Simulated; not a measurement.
# NbH2: equation of state, part 2 of 2

Aim: scale the cell of NbH2 up and down at fixed shape and fractional positions, and get the equilibrium volume and bulk modulus with LAPW, PAW and all-electron datasets made for the crystal.

DFT LDA; a database cell (COD). «Crystal datasets» are all-electron PAW datasets made for this crystal.

### 10 Volume × 1.02, crystal datasets

input.yaml

```yaml
crystal:
  lattice:
    - [0.0, 2.2966097119, 2.2966097119]
    - [2.2966097119, 0.0, 2.2966097119]
    - [2.2966097119, 2.2966097119, 0.0]
  atoms:
    - { symbol: Nb, position: [0.0, 0.0, 0.0] }
    - { symbol: H, position: [0.25, 0.25, 0.25] }
    - { symbol: H, position: [0.75, 0.75, 0.75] }
kpoints:
  mp_grid: { grid: [15, 15, 15] }
scf:
  occupations: { method: fermi_dirac, width: 0.03 }
hamiltonian:
  xc: lda
  pseudopotentials: { kind: all_electron, datasets: crystal }
output:
  forces: true
  stress: true
  eigenvalues: true
  efg: { contact_densities: true }
```

Command:

```bash
dft run input.yaml --threads 1 --pin off --max-ram 4096MiB --backend cpu --events-out ev --progress --plain --runs-dir out
```

The program printed (excerpt; [...] marks lines left out):

```text
[...]
band count auto-derived: 13 (N_el = 15.0; filled up to band 8; 12 by the electrons, moments and atoms)
Nb: output.efg is read without spin–orbit coupling, which moves field gradients at and beside such atoms by some per cent and up to a factor of two; PAW files take it under magnetization.noncollinear and magnetization.spin_orbit
[...]
Pseudopotentials: kind: all_electron
Pseudopotential: Nb, paw, valence charge 13, recommended cutoff 320 eV (normal), Koelling and Harmon's equation, gaussian nucleus
Pseudopotential: H, paw, valence charge 1, recommended cutoff 320 eV (normal), Koelling and Harmon's equation, gaussian nucleus
Functional definition: SPW92
[...]
Crystal: 3 atoms, lattice volume = 24.227 Å³
Basis set: ecut = 320 eV, 331 PW (Γ)
Bands: 13, of which v1, the nominal top of the filled ones, is band 8 counted from 1 (7 counted from 0)
Symmetry: 48 space group operations
[...]
  atom   3  H     -0.00000000    -0.00000000    -0.00000000
[...]
--- Stress (GPa, compression-positive) ---
      -11.327857       0.000000       0.000000
        0.000000     -11.327857       0.000000
        0.000000       0.000000     -11.327857
  P = ⅓ Tr σ = -11.3279 GPa (-113.279 kbar)
--- PAW observables at the nuclei: V_zz in 10²¹ V/m², potentials from the cell's mean, atoms counted from 1 ---
  atom   1  Nb V_zz =    -0.000000   η = 0.0000   by run symmetry: forbidden
            electrostatic potential = -6136.414005 V   contact ρ = 538605.728835 e/Å³
  atom   2  H  V_zz =    +0.000000   η = 0.0000   by run symmetry: forbidden
            electrostatic potential = -48.614229 V   contact ρ = 2.772507 e/Å³
  atom   3  H  V_zz =    -0.000000   η = 0.0000   by run symmetry: forbidden
            electrostatic potential = -48.614229 V   contact ρ = 2.772507 e/Å³
--- Band table (eV; the first three rows and the last of 120) ---
  k-point 0: bands = ["-39.1244", "-14.9659", "-14.9659", "-14.9659", "5.6190", "14.8013", "14.8013", "14.8013", "15.1625", "17.3549", "17.3549"]
[...]
```

Wall time 8 s (1 thread of Intel Xeon Platinum 8488C (Sapphire Rapids), shared host); peak memory 0.5 GiB.

Read from it: pressure -11.33 GPa; no gap.

### 11 Volume × 1.06, LAPW

input.yaml

```yaml
crystal:
  lattice:
    - [0.0, 2.3262466544, 2.3262466544]
    - [2.3262466544, 0.0, 2.3262466544]
    - [2.3262466544, 2.3262466544, 0.0]
  atoms:
    - { symbol: Nb, position: [0.0, 0.0, 0.0] }
    - { symbol: H, position: [0.25, 0.25, 0.25] }
    - { symbol: H, position: [0.75, 0.75, 0.75] }
kpoints:
  mp_grid: { grid: [15, 15, 15] }
  band_path:
    path:
      - [0.0, 0.0, 0.0]
      - [0.5, 0.0, 0.5]
      - [0.625, 0.25, 0.625]
      - [0.375, 0.375, 0.75]
      - [0.0, 0.0, 0.0]
      - [0.5, 0.5, 0.5]
      - [0.5, 0.25, 0.75]
      - [0.5, 0.0, 0.5]
    npoints: 5
scf:
  occupations: { method: fermi_dirac, width: 0.03 }
hamiltonian:
  xc: lda
  pseudopotentials: { kind: all_electron, lapw: { basis_error: 0.001 } }
output:
  forces: true
  stress: true
  eigenvalues: true
```

Command:

```bash
dft run input.yaml --threads 1 --pin off --max-ram 4096MiB --backend cpu --events-out ev --progress --plain --runs-dir out
```

The program printed (excerpt; [...] marks lines left out):

```text
LAPW: plane waves up to 8.311 Å⁻¹, error target 1.0e-3 eV per atom; small_component_spin mean_spin; H in spheres of 0.695 Å, 1 of its electrons in bands, Dirac shells []; Nb in spheres of 1.320 Å, 29 of its electrons in bands, Dirac shells []
[...]
[... 1 set-up line as earlier in the session ...]
Pseudopotential: Nb, LAPW, valence charge 29, Koelling and Harmon's equation, gaussian nucleus
[... 2 set-up lines as earlier in the session ...]
[...]
Crystal: 3 atoms, lattice volume = 25.177 Å³
Basis set: ecut = 263.1701602276892 eV, 259 PW (Γ), exchange–correlation at level 2
Bands: 20, of which v1, the nominal top of the filled ones, is band 16 counted from 1 (15 counted from 0)
[... 2 set-up lines as earlier in the session ...]
k-points: 120 of 3375
[...]
SCF iter   9: F=-103868.303588 eV  HF=-103868.303588 eV  |F-HF|=4.95e-10  |Δ(HF+E_count)|=   7.98e-8  Δρ=3.43e-6  dr2=2.18e-9  ethr=6.39e-10  ⟨swp⟩=2.0  Hψ=6811  notcnv=0
[...]
NSCF: frozen V_eff on 36 k-points
SCF converged after 9 iterations
Free energy (F): -103868.303588 eV
[...]
E sigma→0 (E₀):  -103868.301908 eV
Entropy (-TS):   -0.003360 eV (-1.120 meV/atom)
Fermi energy:    15.422839 eV
[...]
--- Forces (eV/Å), atoms counted from 1 ---
  atom   1  Nb    -0.00000000     0.00000000    -0.00000000
  atom   2  H     -0.00000000     0.00000000    -0.00000000
  atom   3  H      0.00000000    -0.00000000    -0.00000000
[...]
--- Stress (GPa, compression-positive) ---
      -16.693550      -0.000000      -0.000000
       -0.000000     -16.693550      -0.000000
       -0.000000      -0.000000     -16.693550
  P = ⅓ Tr σ = -16.6936 GPa (-166.936 kbar)
--- Band table (eV; the first three rows and the last of 120) ---
[... band rows left out ...]
[...]
```

It took 12 s on 1 thread of Intel Xeon Platinum 8488C (Sapphire Rapids), shared host; peak memory 0.41 GiB.

In short: pressure -16.69 GPa; no gap.

### 12 Volume × 1.06, PAW

input.yaml

```yaml
crystal:
  lattice:
    - [0.0, 2.3262466544, 2.3262466544]
    - [2.3262466544, 0.0, 2.3262466544]
    - [2.3262466544, 2.3262466544, 0.0]
  atoms:
    - { symbol: Nb, position: [0.0, 0.0, 0.0] }
    - { symbol: H, position: [0.25, 0.25, 0.25] }
    - { symbol: H, position: [0.75, 0.75, 0.75] }
kpoints:
  mp_grid: { grid: [15, 15, 15] }
scf:
  occupations: { method: fermi_dirac, width: 0.03 }
hamiltonian:
  xc: lda
  pseudopotentials: { kind: paw }
output:
  forces: true
  stress: true
  eigenvalues: true
  efg: { contact_densities: true }
```

Command:

```bash
dft run input.yaml --threads 1 --pin off --max-ram 4096MiB --backend cpu --events-out ev --progress --plain --runs-dir out
```

The program printed (excerpt; [...] marks lines left out):

```text
Nb: output.efg is read without spin–orbit coupling, which moves field gradients at and beside such atoms by some per cent and up to a factor of two; PAW files take it under magnetization.noncollinear and magnetization.spin_orbit
[...]
[... 4 set-up lines as earlier in the session ...]
[...]
Crystal: 3 atoms, lattice volume = 25.177 Å³
Basis set: ecut = 420 eV, 531 PW (Γ)
Bands: 12, of which v1, the nominal top of the filled ones, is band 8 counted from 1 (7 counted from 0)
[... 2 set-up lines as earlier in the session ...]
k-points: 120 of 3375
[...]
--- Stress (GPa, compression-positive) ---
      -16.660735       0.000000       0.000000
        0.000000     -16.660735      -0.000000
        0.000000       0.000000     -16.660735
  P = ⅓ Tr σ = -16.6607 GPa (-166.607 kbar)
--- PAW observables at the nuclei: V_zz in 10²¹ V/m², potentials from the cell's mean, atoms counted from 1 ---
  atom   1  Nb V_zz =    -0.000000   η = 0.0000   by run symmetry: forbidden
            electrostatic potential = -6139.629214 V   contact ρ = 538555.392009 e/Å³
  atom   2  H  V_zz =    +0.000000   η = 0.0000   by run symmetry: forbidden
            electrostatic potential = -47.894649 V   contact ρ = 2.717043 e/Å³
  atom   3  H  V_zz =    -0.000000   η = 0.0000   by run symmetry: forbidden
            electrostatic potential = -47.894649 V   contact ρ = 2.717043 e/Å³
--- Band table (eV; the first three rows and the last of 120) ---
  k-point 0: bands = ["-41.4340", "-17.3033", "-17.3033", "-17.3033", "3.5768", "12.6051", "12.6051", "12.6051", "12.9607", "15.0284", "15.0284", "25.9468"]
[...]
```

It took 2.2 s on 1 thread of Intel Xeon Platinum 8488C (Sapphire Rapids), shared host; peak memory 0.39 GiB.

Read from it: pressure -16.66 GPa; no gap.

### 13 Volume × 1.06, crystal datasets

Edit input.yaml of step 12 so:

```diff
@@ -15,3 +15,3 @@
   xc: lda
-  pseudopotentials: { kind: paw }
+  pseudopotentials: { kind: all_electron, datasets: crystal }
 output:
```

Command:

```bash
dft run input.yaml --threads 1 --pin off --max-ram 4096MiB --backend cpu --events-out ev --progress --plain --runs-dir out
```

The program printed (excerpt; [...] marks lines left out):

```text
[...]
band count auto-derived: 13 (N_el = 15.0; filled up to band 8; 12 by the electrons, moments and atoms)
Nb: output.efg is read without spin–orbit coupling, which moves field gradients at and beside such atoms by some per cent and up to a factor of two; PAW files take it under magnetization.noncollinear and magnetization.spin_orbit
[...]
[... 1 set-up line as earlier in the session ...]
Pseudopotential: Nb, paw, valence charge 13, recommended cutoff 300 eV (normal), Koelling and Harmon's equation, gaussian nucleus
Pseudopotential: H, paw, valence charge 1, recommended cutoff 300 eV (normal), Koelling and Harmon's equation, gaussian nucleus
[... 1 set-up line as earlier in the session ...]
[...]
Crystal: 3 atoms, lattice volume = 25.177 Å³
Basis set: ecut = 300 eV, 307 PW (Γ)
Bands: 13, of which v1, the nominal top of the filled ones, is band 8 counted from 1 (7 counted from 0)
[... 1 set-up line as earlier in the session ...]
[...]
  atom   3  H     -0.00000000     0.00000000    -0.00000000
[...]
--- Stress (GPa, compression-positive) ---
      -16.693132       0.000000      -0.000000
        0.000000     -16.693132       0.000000
       -0.000000       0.000000     -16.693132
  P = ⅓ Tr σ = -16.6931 GPa (-166.931 kbar)
--- PAW observables at the nuclei: V_zz in 10²¹ V/m², potentials from the cell's mean, atoms counted from 1 ---
  atom   1  Nb V_zz =    -0.000000   η = 0.0000   by run symmetry: forbidden
            electrostatic potential = -6135.573728 V   contact ρ = 538604.564967 e/Å³
  atom   2  H  V_zz =    +0.000000   η = 0.0000   by run symmetry: forbidden
            electrostatic potential = -47.906085 V   contact ρ = 2.721139 e/Å³
  atom   3  H  V_zz =    -0.000000   η = 0.0000   by run symmetry: forbidden
            electrostatic potential = -47.906085 V   contact ρ = 2.721139 e/Å³
--- Band table (eV; the first three rows and the last of 120) ---
  k-point 0: bands = ["-39.8907", "-15.7565", "-15.7565", "-15.7565", "5.1145", "14.1417", "14.1417", "14.1417", "14.4956", "16.5672", "16.5672"]
[...]
```

It took 7.4 s on 1 thread of Intel Xeon Platinum 8488C (Sapphire Rapids), shared host; peak memory 0.48 GiB.

This run gives: pressure -16.69 GPa; no gap.

### 14 The equation of state

| method | volume (Å³/atom) | F above the lowest (meV/atom) | pressure (GPa) |
| --- | --- | --- | --- |
| LAPW | 7.600 | 0.0 | -0.81 |
| LAPW | 7.838 | 5.5 | -6.49 |
| LAPW | 8.076 | 18.8 | -11.33 |
| LAPW | 8.392 | 46.7 | -16.69 |
| PAW | 7.600 | 0.0 | -0.77 |
| PAW | 7.838 | 5.5 | -6.45 |
| PAW | 8.076 | 18.7 | -11.29 |
| PAW | 8.392 | 46.5 | -16.66 |
| crystal datasets | 7.600 | – | -0.81 |
| crystal datasets | 7.838 | – | -6.49 |
| crystal datasets | 8.076 | – | -11.33 |
| crystal datasets | 8.392 | – | -16.69 |

### 15 What came out

What follows sums up all 2 parts.

```
                       quantity       value
pressure at 7.60 Å³/atom (LAPW)   -0.81 GPa
pressure at 8.39 Å³/atom (LAPW)  -16.69 GPa
```

What this shows: Over this range the mean stiffness −dP/dlnV is 160 GPa by LAPW; the pressure keeps one sign, so equilibrium lies outside the range. No thermal or zero-point expansion is included.
